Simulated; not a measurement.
TaS2:

```
Ta S
1.0
     3.33852    0.00000    0.00000
    -1.66926    2.89124    0.00000
     0.00000    0.00000   12.55107
Ta S
2 4
Direct
  0.00000 0.00000 0.75000
  0.00000 0.00000 0.25000
  0.33333 0.66667 0.37347
  0.66667 0.33333 0.87347
  0.66667 0.33333 0.62653
  0.33333 0.66667 0.12653
```

The cell is a database's computed one.

Base run:

| Item | Value |
| --- | --- |
| Program | unnamed code |
| Functional | PBEsol |
| Potentials or basis | built-in PAW |
| Cutoff | 420 eV (not typed: the program's choice for these potentials) |
| k mesh | 9 × 9 × 3 |
| Occupations | fermi-dirac, width 0.05 eV |
| Spin | no spin polarisation |

Its results: band gap on the k mesh none (metal or under the smearing width); pressure -2.8 GPa; largest force 0.067 eV/Å.

After a change of settings the same cell gave: band gap on the k mesh none (metal or under the smearing width); pressure 1.5 GPa; largest force 0.201 eV/Å. Which change was it?
A. functional from PBEsol to PBE; k mesh from 9 × 9 × 3 to 13 × 13 × 3
B. functional from PBEsol to LDA; potentials or basis from built-in PAW to JTH PAW LDA; cutoff from 420 eV (not typed: the program's choice for these potentials) to 1290 eV
C. functional from PBEsol to rPW86-PBE

A.

Caveats: this functional lacks dispersion, which binds the layers, so the pressure and a relaxed spacing across them are unreliable; spin-orbit coupling is left out, which moves the levels of the heavy elements (some runs); the PAW data sets come from PBE, with cores solved anew for the run's functional, which leaves a small shift of forces and pressure (some runs).

Wall time of the runs with 6 atoms in the input: PBE single point, 3.4 s; rPW86-PBE band structure, 8.3 s; PBEsol band structure, 12 s; LDA band structure, 38 s. They ran on 2 threads of AMD EPYC 7B13 (Zen 3). Launch command: `dft run input.yaml --threads 2 --pin off --max-ram 5120MiB --backend cpu --events-out ev --progress --plain --runs-dir out`. The times give a sense of scale, and aren't a controlled comparison. The hosts were shared, so the times are rough. The program was a development build.
